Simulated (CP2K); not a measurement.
The system is MnIr.

```
Ir Mn
1.0
     5.45179    0.00000    0.00000
     0.00000    2.72590    0.00000
     0.00000    0.00000    3.64300
Ir Mn
2 2
Direct
  0.00000 0.00000 0.00000
  0.50000 0.00000 0.00000
  0.25000 0.50000 0.50000
  0.75000 0.50000 0.50000
```

Program: CP2K 2026.2. Alike in all runs: task single point; level LDA; potentials or basis GTH_POTENTIALS Ir GTH-PADE-q17, Mn GTH-PADE-q15; DZVP-MOLOPT-SR-GTH basis; cell as given; k mesh 4 × 7 × 6; smearing fermi-dirac 0.05 eV. Hardware: 1 thread of Arm Neoverse V2, on a shared host.

Task: Order these runs on this cell by their wall time, lowest first.
A. spin collinear, zero start; MULTIPLICITY of the start 1; ADDED_MOS [26, 26]
B. spin collinear, ferrimagnetic start; MULTIPLICITY of the start 3; ADDED_MOS [26, 28]
C. spin collinear, ferromagnetic start; MULTIPLICITY of the start 11; ADDED_MOS [26, 36]

Result: A (130 s), B (310 s), C (940 s).
